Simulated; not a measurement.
Structure from Materials Project entry mp-16366 (possibly hypothetical), not relaxed further.

An input for Cu$_{2}$Se and the output that it gave: DFT, r2SCAN, all-electron LAPW, scalar-relativistic.

Command: `dft run input.yaml --threads 1 --pin off --max-ram 3072MiB --backend cpu --events-out ev --progress --plain --runs-dir out` The run took about 54 s on 1 thread of a shared machine.

```yaml
crystal:
  lattice:
    - [0.0, 2.901009, 2.901009]
    - [2.901009, 0.0, 2.901009]
    - [2.901009, 2.901009, 0.0]
  atoms:
    - { symbol: Cu, position: [0.75, 0.75, 0.75] }
    - { symbol: Cu, position: [0.25, 0.25, 0.25] }
    - { symbol: Se, position: [0.0, 0.0, 0.0] }
kpoints:
  mp_grid: { grid: [11, 11, 11] }
  band_path:
    path:
      - [0.0, 0.0, 0.0]
      - [0.5, 0.0, 0.5]
      - [0.625, 0.25, 0.625]
      - [0.375, 0.375, 0.75]
      - [0.0, 0.0, 0.0]
      - [0.5, 0.5, 0.5]
      - [0.5, 0.25, 0.75]
      - [0.5, 0.0, 0.5]
    npoints: 8
scf:
  occupations: { method: fermi_dirac, width: 0.05 }
hamiltonian:
  xc: r2scan
  pseudopotentials: { kind: all_electron, lapw: { basis_error: 0.001 } }
output:
  forces: true
  stress: true
  eigenvalues: true
  populations: true
  dos: { projected: true, de: 0.2, e_range: [-14, 8] }
```

The log:

```
Cu: projections on atomic orbitals take those of the free atom 1s2 2s2 2p6 3s2 3p6 3d10 4s1, of charge +0.00 (hamiltonian.pseudopotentials.projection_atoms)
Se: projections on atomic orbitals take those of the free atom 1s2 2s2 2p6 3s2 3p6 3d10 4s2 4p4, of charge +0.00 (hamiltonian.pseudopotentials.projection_atoms)
LAPW: plane waves up to 8.777 Å⁻¹, error target 1.0e-3 eV per atom; small_component_spin mean_spin; Cu in spheres of 1.280 Å, 19 of its electrons in bands, Dirac shells []; Se in spheres of 1.232 Å, 24 of its electrons in bands, Dirac shells []
Engine: dft
Pseudopotentials: kind: all_electron
Pseudopotential: Cu, LAPW, valence charge 19, Koelling and Harmon's equation, gaussian nucleus
Pseudopotential: Se, LAPW, valence charge 24, Koelling and Harmon's equation, gaussian nucleus
Functional definition: r2SCAN
  parameter k0 = 0.174
  parameter k1 = 0.065
  parameter a1 = 4.9479
  exchange = r2scan_x(k0 = k0, k1 = k1, a1 = a1)
  correlation = r2scan_c
Crystal: 3 atoms, lattice volume = 48.829 Å³
Basis set: ecut = 293.52750854810273 eV, 537 PW (Γ), exchange–correlation at level 3
Bands: 38, of which v1, the nominal top of the filled ones, is band 31 counted from 1 (30 counted from 0)
Symmetry: 48 space group operations
Space group: Fm-3m (ITA 225), of the structure as read, at distance tolerance 3.7e-5 Å
k-points: 56 of 1331
Non-local potential: Cu, projectors of the file, none
Non-local potential: Se, projectors of the file, none
Initial density: superposition of atomic densities (chi_scale 0.1, normalization cell, long waves kept (reshape's long-wave potential 0.00 eV rms))
Initial wavefunctions: plane waves of lowest kinetic energy (no species holds an atomic orbital)
Functional: x = r2scan, c = r2scan; τ floored in thin density (d = 2e-4 eV/Å³)
iter 1 solved again at ethr=1.08e-3 eV; its pass at ethr=1.00e-1 eV (dr2=6.72e-1 eV) is discarded
SCF iter   1: F=—  HF=-156221.213199 eV  |F-HF|=—  |Δ(HF+E_count)|=         —  Δρ=2.98e-2  dr2=6.73e-1  dr2_τ=1.68e0  ethr=1.08e-3  ⟨swp⟩=2.0  Hψ=13850  notcnv=0
preconditioner: auto → Kerker (q_TF=auto, 2.839 Å⁻¹)  [metal: Δε(μ)=0.011 eV  Ē_g=10.203 eV  σ=0.050 eV  W_gap=0.06  n_scr=14 (ndim 8)  ℏωp=28.1 eV  f_vac=0.092  D(μ)=0.40/eV (n_scr^D=0)]
SCF iter   2: F=—  HF=-156221.477558 eV  |F-HF|=—  |Δ(HF+E_count)|=   2.64e-1  Δρ=1.11e-2  dr2=9.41e-2  dr2_τ=7.30e0  ethr=1.08e-3  ⟨swp⟩=3.0  Hψ=6671  notcnv=0
preconditioner: auto → none  [insulator: Δε(μ)=0.699 eV  Ē_g=11.484 eV  σ=0.050 eV  W_gap=0.86  n_scr=14 (ndim 8)  ℏωp=28.1 eV  f_vac=0.089  D(μ)=0.03/eV (n_scr^D=0)  ε∞_Penn≈7.0]
SCF iter   3: F=—  HF=-156220.767251 eV  |F-HF|=—  |Δ(HF+E_count)|=   7.10e-1  Δρ=6.50e-3  dr2=3.24e-2  dr2_τ=4.25e-1  ethr=1.52e-4  ⟨swp⟩=3.0  Hψ=6874  notcnv=0
SCF iter   4: F=—  HF=-156220.752678 eV  |F-HF|=—  |Δ(HF+E_count)|=         —  Δρ=2.86e-3  dr2=3.63e-3  dr2_τ=3.48e-3  ethr=5.23e-5  ⟨swp⟩=2.0  Hψ=6418  notcnv=0
the basis was enlarged: its passes take 989.0 KiB over the memory plan, 1 of 1 planned eigensolver slots
iter 5 solved again at ethr=1.66e-7 eV; its pass at ethr=5.85e-6 eV (dr2=1.03e-4 eV) is discarded
SCF iter   5: F=—  HF=-156220.755302 eV  |F-HF|=—  |Δ(HF+E_count)|=   2.62e-3  Δρ=4.29e-4  dr2=1.03e-4  dr2_τ=2.74e-3  ethr=1.66e-7  ⟨swp⟩=2.0  Hψ=10389  notcnv=0
SCF iter   6: F=—  HF=-156220.755195 eV  |F-HF|=—  |Δ(HF+E_count)|=   1.06e-4  Δρ=1.78e-4  dr2=2.27e-5  dr2_τ=1.96e-4  ethr=1.66e-7  ⟨swp⟩=2.3  Hψ=6073  notcnv=0
SCF iter   7: F=—  HF=-156220.755158 eV  |F-HF|=—  |Δ(HF+E_count)|=   3.74e-5  Δρ=2.95e-5  dr2=4.63e-7  dr2_τ=3.04e-6  ethr=3.65e-8  ⟨swp⟩=2.9  Hψ=6173  notcnv=0
SCF iter   8: F=—  HF=-156220.755159 eV  |F-HF|=—  |Δ(HF+E_count)|=   8.52e-7  Δρ=6.17e-6  dr2=1.30e-8  dr2_τ=2.31e-7  ethr=7.46e-10  ⟨swp⟩=3.0  Hψ=6786  notcnv=0
SCF iter   9: F=-156220.755159 eV  HF=-156220.755159 eV  |F-HF|=4.13e-9  |Δ(HF+E_count)|=  6.11e-10  Δρ=1.21e-6  dr2=4.32e-10  dr2_τ=4.63e-9  ethr=2.10e-11  ⟨swp⟩=3.0  Hψ=6823  notcnv=0
SCF 1 converged in 9 iterations: F = -156220.755159 eV  dr2 = 4.32e-10
NSCF: frozen V_eff on 57 k-points
SCF converged after 9 iterations
Free energy (F): -156220.755159 eV
Harris-Foulkes:  -156220.755159 eV  (|F-HF|=4.13e-9)
Internal energy: -156220.754659 eV  (E = F + TS)
E sigma→0 (E₀):  -156220.754909 eV
Entropy (-TS):   -0.000500 eV (-0.167 meV/atom)
Fermi energy:    13.234511 eV
--- Per-component energies (eV) ---
  E_band       = -2474.103403
  E_kinetic    = 159327.107338
  E_xc         = -6109.528702
  E_electrostatic = -309438.333295  (all electrons and nuclei)
  E_smearing   = -0.000500  (= −TS)
  E_closure    = 0.000000  (closes the sum)
  Σ components = -156220.755159   (vs F -156220.755159, Δ=0.00e0)
  Basis errors (estimates in eV, not in F): energy 4.5e-4 per atom: plane waves 4.0e-4 (2.1e-4 summed), levels above the bands 3.2e-87, relativity 9.4e-8, radial functions 5.1e-5, core shells 1.4e-11; eigenvalues (radial functions only) 1.8e-6; not estimated: angular momenta, meshes, grids; target (lapw.basis_error) 1.0e-3; muffin-tin radii Cu 1.280 Å, Se 1.232 Å
--- Forces (eV/Å), atoms counted from 1 ---
  atom   1  Cu     0.00000000     0.00000000    -0.00000000
  atom   2  Cu     0.00000000    -0.00000000    -0.00000000
  atom   3  Se    -0.00000000     0.00000000    -0.00000000
  max |Σ_I F_I| component: 3.70e-17 eV/Å
--- Stress (GPa, compression-positive) ---
       -1.309091      -0.000000      -0.000000
       -0.000000      -1.309091      -0.000000
       -0.000000      -0.000000      -1.309091
  P = ⅓ Tr σ = -1.3091 GPa (-13.091 kbar)
--- Band table (eV; the first three rows and the last of 56) ---
  k-point 0: bands = ["-201.7296", "-139.2597", "-139.2597", "-139.2597", "-103.0863", "-103.0843", "-58.9526", "-58.9526", "-58.9526", "-58.9423", "-58.9423", "-58.9423", "-36.7030", "-36.7030", "-36.7030", "-36.6950", "-36.6950", "-2.7422", "7.6530", "7.6530", "7.6530", "9.5355", "9.5355", "10.7375", "10.7375", "10.7375", "11.1224", "11.1224", "12.3664", "13.1604", "13.1604", "13.1604", "16.5895", "16.5895", "16.5895", "20.6387", "23.2522", "23.2522"]
  k-point 1: bands = ["-201.7296", "-139.2597", "-139.2597", "-139.2597", "-103.0863", "-103.0843", "-58.9524", "-58.9524", "-58.9524", "-58.9425", "-58.9425", "-58.9425", "-36.7030", "-36.7030", "-36.7030", "-36.6950", "-36.6950", "-2.6894", "7.4754", "7.6672", "7.6672", "9.5593", "9.5593", "10.6992", "10.7148", "10.7148", "11.0751", "11.0751", "12.1103", "13.0653", "13.0653", "13.3910", "16.5063", "16.8059", "16.8059", "21.1873", "22.2102", "22.2102"]
  k-point 2: bands = ["-201.7296", "-139.2597", "-139.2597", "-139.2597", "-103.0861", "-103.0844", "-58.9518", "-58.9518", "-58.9518", "-58.9432", "-58.9431", "-58.9431", "-36.7030", "-36.7030", "-36.7030", "-36.6950", "-36.6950", "-2.5418", "7.0213", "7.7057", "7.7057", "9.6308", "9.6308", "10.5944", "10.6459", "10.6459", "10.9452", "10.9452", "11.6403", "12.8684", "12.8684", "13.6453", "16.7329", "17.2848", "17.2848", "21.5441", "21.5441", "21.5891"]
  k-point 55: bands = ["-201.7296", "-139.2597", "-139.2597", "-139.2597", "-103.0853", "-103.0853", "-58.9542", "-58.9538", "-58.9484", "-58.9466", "-58.9412", "-58.9409", "-36.7030", "-36.7030", "-36.7028", "-36.6950", "-36.6949", "-1.7184", "6.3048", "6.5571", "7.7865", "9.7482", "9.8955", "9.9054", "10.3681", "10.4004", "10.5188", "10.6150", "10.6427", "11.3220", "11.3530", "16.5853", "17.6711", "18.0562", "18.3994", "22.9666", "23.1126", "25.2965"]
--- Löwdin populations: 3 sites ---
  site symbol       q [e]
     0     Cu     28.4665
     1     Cu     28.4665
     2     Se     34.7849
  spilling = 0.003065 (of n_electrons = 92.000000)
```
